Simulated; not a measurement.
VBr2O (P-1); spiral at 0.5 of the way from Γ to X.

```
CELL_PARAMETERS angstrom
3.60393 0.00000 0.00000
0.00097 3.66722 0.00000
1.73736 1.80534 6.57121
ATOMIC_POSITIONS crystal
V 0.00000 0.00000 0.00000
Br 0.86998 0.36732 0.26933
Br 0.13002 0.63268 0.73067
O 0.50000 0.00000 0.00000
```

Geometry: a structure from the Materials Project; nothing is relaxed.

Settings: LDA, 8×8×4 k mesh, Fermi–Dirac smearing of 0.02 eV, spiral q = (0.0000, 0.2500, 0.0000). PAW means the program on its default frozen-core files. Site moments are integrated in spheres about the atoms. Start moments (μB): V1 0.8.

The self-consistent cycle went as follows.

```json
{"iteration": "1", "Harris–Foulkes energy less the last (meV)": "-2507.861", "density residual (eV)": "4.5e+01", "∫|m| (μB)": "0.7813"}
{"iteration": "2", "Harris–Foulkes energy less the last (meV)": "-1326.810", "density residual (eV)": "7.1e+00", "∫|m| (μB)": "0.8236"}
{"iteration": "3", "Harris–Foulkes energy less the last (meV)": "-243.632", "density residual (eV)": "1.2e+00", "∫|m| (μB)": "0.9619"}
{"iteration": "4", "Harris–Foulkes energy less the last (meV)": "-156.002", "density residual (eV)": "1.5e+00", "∫|m| (μB)": "1.1584"}
{"iteration": "5", "Harris–Foulkes energy less the last (meV)": "-4.838", "density residual (eV)": "1.8e-01", "∫|m| (μB)": "1.1267"}
{"iteration": "6", "Harris–Foulkes energy less the last (meV)": "-13.816", "density residual (eV)": "2.3e-01", "∫|m| (μB)": "1.1998"}
{"iteration": "7", "Harris–Foulkes energy less the last (meV)": "-3.687", "density residual (eV)": "8.2e-02", "∫|m| (μB)": "1.1741"}
{"iteration": "8", "Harris–Foulkes energy less the last (meV)": "4.106", "density residual (eV)": "4.1e-03", "∫|m| (μB)": "1.2003"}
{"iteration": "9", "Harris–Foulkes energy less the last (meV)": "2.643", "density residual (eV)": "3.4e-03", "∫|m| (μB)": "1.2176"}
{"iteration": "10", "Harris–Foulkes energy less the last (meV)": "1.837", "density residual (eV)": "1.3e-04", "∫|m| (μB)": "1.2228"}
{"iteration": "11", "Harris–Foulkes energy less the last (meV)": "1.021", "density residual (eV)": "7.4e-05", "∫|m| (μB)": "1.2280"}
{"iteration": "12", "Harris–Foulkes energy less the last (meV)": "0.553", "density residual (eV)": "3.5e-05", "∫|m| (μB)": "1.2319"}
{"iteration": "13", "Harris–Foulkes energy less the last (meV)": "-0.012", "density residual (eV)": "1.5e-04", "∫|m| (μB)": "1.2435"}
{"iteration": "14", "Harris–Foulkes energy less the last (meV)": "-0.004", "density residual (eV)": "8.0e-05", "∫|m| (μB)": "1.2460"}
{"iteration": "15", "Harris–Foulkes energy less the last (meV)": "0.000", "density residual (eV)": "1.5e-05", "∫|m| (μB)": "1.2466"}
{"iteration": "16", "Harris–Foulkes energy less the last (meV)": "0.000", "density residual (eV)": "1.1e-06", "∫|m| (μB)": "1.2475"}
{"iteration": "17", "Harris–Foulkes energy less the last (meV)": "0.000", "density residual (eV)": "7.1e-08", "∫|m| (μB)": "1.2478"}
{"iteration": "18", "Harris–Foulkes energy less the last (meV)": "0.000", "density residual (eV)": "1.5e-08", "∫|m| (μB)": "1.2479"}
```

Site moments (μB): V1 0.72, Br2 -0.02, Br3 -0.02, O4 -0.08. Cell moment 0.90 μB in the turning frame.

The PAW files were made with PBE; the program remakes their cores once for the run's functional and then keeps them frozen. The runs typed with the search for lower states off end where their start leads. The magnetic state is the one that this cell and start allow. It needn't be the compound's measured order, which may need a larger cell or be absent.

Timing: the run behind this (4 atoms in its input) took 93 s of wall time on 2 threads of Intel Xeon Platinum 8259CL (Skylake/Cascade Lake), with a peak memory of 1.1 GiB. Launch command: `dft run input.yaml --threads 2 --pin off --max-ram 6144MiB --backend cpu --events-out ev --progress --plain --runs-dir out`. The host was shared, so the time is rough. The program was a development build.
